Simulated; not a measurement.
# Random displacements in SiO$_{2}$

Theory: DFT r2SCAN, scalar-relativistic, plane waves, PAW. Settings: plane waves to 500 eV, k-mesh 6×6×4 (Γ-centred), Gaussian smearing 0.05 eV. No spin polarisation. Energies are free energies at this smearing, counted from the undisturbed cell; pressure is positive in compression.

The undisturbed cell (relaxed at this level):

```xyz
9
Lattice="4.9250 0.0000 0.0000 -2.4625 4.2651 0.0000 0.0000 0.0000 5.4175" Properties=species:S:1:pos:R:3 pbc="T T T"
Si    2.3115    0.0000    1.8058
Si   -1.1558    2.0018    3.6116
Si    1.3067    2.2633    0.0000
O     1.3750    1.1448    1.1644
O     3.2461    0.6184    2.9702
O     2.7664    2.5020    4.7760
O     0.3039    1.7632    4.2531
O    -1.0875    3.1204    2.4473
O     0.7836    3.6467    0.6414
```

The atoms are displaced (Å, in the unstrained cell):

```
atom ux uy uz
 Si1   0.067  -0.145  -0.020
 Si2  -0.269   0.188  -0.098
 Si3   0.365  -0.151   0.166
  O4  -0.240  -0.077   0.058
  O5  -0.147  -0.285  -0.007
  O6  -0.259  -0.195  -0.133
  O7   0.508   0.541   0.045
  O8  -0.053  -0.031  -0.261
  O9   0.028   0.153   0.251
```

The cell is not strained.

Q: What are the energy change, the stress and the forces?

A: ΔE = 2042.0 meV/atom; stress (xx, yy, zz, yz, xz, xy; compression positive) (65.44, -2.57, 73.79, 2.71, -46.25, 6.62) GPa; gap on the mesh 2.04 eV.
| atom | Fx (eV/Å) | Fy | Fz |
| --- | --- | --- | --- |
| Si1 | -16.91 | 7.81 | 9.37 |
| Si2 | 6.75 | -4.66 | -3.79 |
| Si3 | -25.00 | -1.21 | 22.64 |
| O4 | 3.18 | -0.96 | 0.66 |
| O5 | 4.19 | 8.47 | 8.92 |
| O6 | 28.29 | 5.70 | -16.55 |
| O7 | -13.53 | -1.44 | -5.34 |
| O8 | -4.93 | -4.98 | 2.84 |
| O9 | 17.97 | -8.72 | -18.75 |

Cost: 1 run of about 1 core-minutes, on Intel Xeon Processor @ 2.70GHz (shared hosts).